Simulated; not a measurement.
## Comparing deformations in AlGaN$_{2}$

All numbers below come from an electronic-structure code, DFT LDA, scalar-relativistic, plane waves, PAW. Cutoff 420 eV, Γ-centred 12×12×6 k-points, Gaussian smearing of 0.05 eV. No spin polarisation. Energies are free energies at this smearing, counted from the undisturbed cell; pressure is positive in compression.

The undisturbed cell (relaxed at this level; it needn't be the usual structure):

```xyz
4
Lattice="3.1194 0.0000 0.0000 -1.5597 2.7015 0.0000 0.0000 0.0000 5.0521" Properties=species:S:1:pos:R:3 pbc="T T T"
Al    3.1194    0.0000    5.0496
Ga    1.5597    0.9005    2.5119
N     1.5597    0.9005    0.5701
N     3.1194    0.0000    3.1668
```

The cell is strained by ε times a Voigt pattern (xx, yy, zz, yz, xz, xy; engineering shear) with fractional coordinates fixed. τ = (1/V0) dE/dε comes from the stress tensor. Of each scan, only the three points used here are listed.

| pattern | ε | τ (GPa) |
| --- | --- | --- |
| (1, 1, 0, 0, 0, 0) | -0.0250 | -31.36 |
| (1, 1, 0, 0, 0, 0) | 0.0000 | 0.05 |
| (1, 1, 0, 0, 0, 0) | 0.0250 | 25.19 |
| (0, 0, 1, 0, 0, 0) | -0.0250 | -13.30 |
| (0, 0, 1, 0, 0, 0) | 0.0000 | -0.04 |
| (0, 0, 1, 0, 0, 0) | 0.0250 | 10.73 |
| (0, 0, 0, 0, 1, 0) | -0.0100 | -1.20 |
| (0, 0, 0, 0, 1, 0) | 0.0000 | 0.00 |
| (0, 0, 0, 0, 1, 0) | 0.0100 | 1.20 |
| (0, 0, 0, 0, 0, 1) | -0.0100 | -1.73 |
| (0, 0, 0, 0, 0, 1) | 0.0000 | 0.00 |
| (0, 0, 0, 0, 0, 1) | 0.0100 | 1.73 |

Task: Which constants do the scans give, and which deformation costs least for the same size of strain tensor?

Result: The slope dτ/dε at zero (parabola through three points) is pᵀCp: (1, 1, 0, 0, 0, 0) gives C11 + C22 + 2 C12 = 1131 GPa; (0, 0, 1, 0, 0, 0) gives C33 = 481 GPa; (0, 0, 0, 0, 1, 0) gives C55 = 120 GPa; (0, 0, 0, 0, 0, 1) gives C66 = 173 GPa. The size of the strain tensor, ε:ε, is ε² times 2.0, 1.0, 0.5, 0.5. Per unit of it the stiffnesses are 565, 481, 240, 346 GPa, so (0, 0, 0, 0, 1, 0) is the softest of these: at ε:ε = (1 %)² the quadratic term costs 0.80 meV/atom against 1.88 for the stiffest. These are clamped-ion values.

Forces appear on the atoms along this scan, and letting them relax would lower the energy and soften the response.

Run times: 38 of the runs behind this (LDA single point; inputs of 4 atoms) took 5.7 s to 2 min of wall time each (median 10 s), on 1 to 2 threads of AMD EPYC (Zen 3) or Intel Xeon at 2.5 GHz (Skylake/Cascade Lake). Launch command of the longest: `dft run input.yaml --threads 1 --pin off --max-ram 2560MiB --backend cpu --events-out ev --progress --plain --runs-dir out`. The hosts were shared with other jobs. The program was a development build.
